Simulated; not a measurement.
Crystal: BaFeO3.

```
Ba Fe O
1.0
     4.02000    0.00000    0.00000
     0.00000    4.02000    0.00000
     0.00000    0.00000    4.02000
Ba Fe O
1 1 3
Direct
  0.00000 0.00000 0.00000
  0.50000 0.50000 0.50000
  0.50000 0.00000 0.50000
  0.00000 0.50000 0.50000
  0.50000 0.50000 0.00000
```

Base run:

```yaml
Program: an electronic-structure code
Functional: PBE
Potentials_or_basis: built-in PAW
Cutoff: "420 eV (not typed: the program's choice for these potentials)"
k_mesh: 7 × 7 × 7
Occupations: gaussian, width 0.012 eV
Spin: collinear spin, ferromagnetic start
Starting_moments: "[0.0, 3.0, 0.0, 0.0, 0.0] μB"
```

Its results: band gap on the k mesh none (metal or under the smearing width); pressure -5.9 GPa; net moment 3.88 μB per cell; site moments Ba +0.01; Fe +3.02; O +0.18 μB.

Task: The run is repeated on the same cell with these changes: functional from PBE to r2SCAN; cutoff from 420 eV (not typed: the program's choice for these potentials) to 500 eV (not typed: the program's choice for these potentials); occupations from gaussian, width 0.012 eV to fermi-dirac, width 0.05 eV. What comes out?

Result: Band gap on the k mesh none (metal or under the smearing width); pressure -8.5 GPa; net moment 4.00 μB per cell; site moments Ba +0.01; Fe +3.37; O +0.12 μB.

Caveats: a cell with one magnetic atom can't hold antiferromagnetic order, which such compounds often take; semilocal functionals often make such compounds metallic where correlation or magnetic order opens a gap, which also shifts bond lengths; the magnetic or orbital state may not be the lowest (some runs); spin-orbit coupling is left out, which moves the levels of the heavy elements (some runs); the PAW data sets come from PBE, with cores solved anew for the run's functional, which leaves a small shift of forces and pressure (some runs).

Wall times with 5 atoms in the input: PBE single point, 2.8 s; r2SCAN band structure, 14 s. They ran on 2 threads of Intel Xeon Platinum 8488C (Sapphire Rapids). Launch command: `dft run input.yaml --threads 2 --pin off --max-ram 5632MiB --backend cpu --events-out ev --progress --plain --runs-dir out`. Each time covers all that its run computed. The hosts were shared, so the times are rough. The program was a development build.
